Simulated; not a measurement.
ZrO2: two-dimensional strain map

The calculation used an electronic-structure code, DFT PBEsol, scalar-relativistic, plane waves, PAW. Settings: plane waves to 420 eV, k-mesh 8×8×8 (Γ-centred), Gaussian smearing 0.05 eV. No spin polarisation. Energies are free energies at this smearing, counted from the undisturbed cell; pressure is positive in compression.

Zero of the scan (as given, not relaxed at this level; it stands at -0.9 GPa; this fluorite-type form isn't the usual structure):

```
CELL_PARAMETERS angstrom
0.00000 2.53500 2.53500
2.53500 0.00000 2.53500
2.53500 2.53500 0.00000
ATOMIC_POSITIONS crystal
Zr 0.00000 0.00000 0.00000
O 0.25000 0.25000 0.25000
O 0.75000 0.75000 0.75000
```

The cell is strained by p along both x and y and by q along z, fractional coordinates fixed. Points are written (p, q).

Energy above the undisturbed cell in meV/atom (a dash: not computed):

```
 p \ q  -0.080  -0.040  0.000  0.040  0.080
-0.080   626.6   434.9  330.8  301.2  335.7
-0.040   271.4   132.8      ?   78.4  140.6
 0.000       ?    28.9    0.0   30.3  110.7
 0.040   150.0    76.8   69.1      ?  206.6
 0.080       ?   239.4  245.2  300.7  397.1
```

**Question.** Fill in the withheld energies.

**Answer.** (-0.040, 0.000): 72.5; (0.000, -0.080): 129.2; (0.040, 0.040): 115.3; (0.080, -0.080): 294.3.

Time and hardware: 25 of the runs behind this (PBEsol single point; inputs of 3 atoms) needed 0.97 to 2.1 s of wall time each (median 1.7 s), on one thread (processor not recorded). The program was a development build.
